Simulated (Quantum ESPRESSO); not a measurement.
## TlBr in Quantum ESPRESSO: the effect of functional

Crystal: TlBr.

```
CELL_PARAMETERS angstrom
3.98000 0.00000 0.00000
0.00000 3.98000 0.00000
0.00000 0.00000 3.98000
ATOMIC_POSITIONS crystal
Tl 0.00000 0.00000 0.00000
Br 0.50000 0.50000 0.50000
```

Alike in all runs:

| Property | Result |
| --- | --- |
| Program | Quantum ESPRESSO 7.5 |
| Task | dielectric tensor |
| Cutoff | 844 eV |
| Density cutoff | 3374 eV |
| k mesh | 6 × 6 × 6, shifted |
| Occupations | fermi-dirac, width 0.05 eV |
| Spin | no spin polarisation |

| functional | potentials or basis | pressure (GPa) | dielectric constant (mean) |
| --- | --- | --- | --- |
| LDA | PseudoDojo 0.4.1 SR LDA standard | -2.8 | 6.29 |
| PBEsol | PseudoDojo 0.4.1 SR PBEsol standard | -1.2 | 6.20 |
| WC | PseudoDojo 0.4.1 SR PBE standard | -1.3 | 6.24 |
| BLYP | PseudoDojo 0.4.1 SR PBE standard | ? | ? |
| AM05 | PseudoDojo 0.4.1 SR PBE standard | -0.2 | 6.08 |

Q: What does the run with functional BLYP give?

A: Pressure 3.6 GPa; dielectric constant 5.79 mean.

Caveats: the potentials were made for another functional, which shifts forces and pressure (some runs); the cell is more than 3 GPa from zero pressure, which shifts response properties (some runs).

Runs at the PBE level aren't shown here.

Run times: 5 timed runs behind this (inputs of 2 atoms) took 2.5 to 2.7 min of wall time each (median 2.5 min), on one thread of Intel Xeon at 2.5 GHz (Skylake/Cascade Lake). The hosts were shared with other jobs.
